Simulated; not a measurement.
## Point defect: Ba on a Be site in BeS

Method: DFT PBE, scalar-relativistic, plane waves, PAW. (420 eV cutoff, 2×2×2 k-mesh, shifted by half a step, Gaussian smearing of 0.01 eV, collinear spin in charge +1, -1 alone)

Host crystal, relaxed:

```yaml
crystal:
  lattice:
    - [0.00000, 2.43806, 2.43806]
    - [2.43806, 0.00000, 2.43806]
    - [2.43806, 2.43806, 0.00000]
  atoms:
    - { symbol: Be, position: [0.00000, 0.00000, 0.00000] }
    - { symbol: S, position: [0.75000, 0.75000, 0.75000] }
```

Supercell of 32 atoms, rows in host cell vectors: 1 1 1; 1 1 -3; -3 1 1. Atoms relax at the host's cell, keeping the symmetry that the supercell leaves at the site. The cell is small, so energies carry finite-size errors of tenths of an eV. The host's Kohn–Sham gap is 3.15 eV. Atoms are taken from and returned to the elements' standard states. Charged cells are corrected for image charges with the computed static dielectric tensor (mean 7.3) and aligned with the host's potential at far atoms (alignment terms reach 1.48 eV; the program doubts the alignment in some charges, where it is up to 1.48 eV). No band-filling term is added, and the Fermi level counts from the host's valence band top.

Spin-orbit coupling is left out, which matters for the bands and energies of heavy elements.

Defect: Ba on a Be site set at (0.000, 0.000, 0.000) of the host cell. In charges +1, 0, -1 some atom moved by up to 0.6 Å, so the relaxed defect can differ in kind from the start. Before relaxation its nearest neighbours are 4 S at 2.11 Å.

```tsv
charge	E_f at the valence band top (eV)	over the neutral state (eV)	moment (μB)	largest move (Å)	atoms near the site
+1	3.26	0.45	1.00	0.62	4 S at 2.73 Å
0	2.81	0.00	0.00	0.61	4 S at 2.72 Å
-1	6.02	3.21	0.50	0.61	4 S at 2.72 Å
```

Among the charges computed the stable one is 0 at the valence band top and stays so across the gap. In charge +1, -1 the extra carrier would gain by moving to a band edge of the host, so it isn't bound in the gap. In charge +1, -1 the cell has partly filled bands: a level of the defect may be part filled, the carrier may sit in the host's bands, or levels may cross between the k points, so transitions that involve it are doubtful. Without the alignment that the program doubts, the level (+1/0) would lie at 0.80 eV, inside the gap, so these runs don't decide whether the defect changes charge there. Fractional moments come from partly filled bands of the small cell.

Timing: 7 of the runs behind this took 3.5 to 60 s of wall time each (median 25 s), on 1 to 10 threads of Arm Neoverse V1 or Intel Xeon Platinum 8259CL (Skylake/Cascade Lake), where recorded. For example: PBE single point, 4.5 s on 4 threads; PBE relaxation (3 runs), 39 to 60 s each on 4 threads. Each time covers all that its run computed. Some machines were shared with other jobs. The program was a development build.
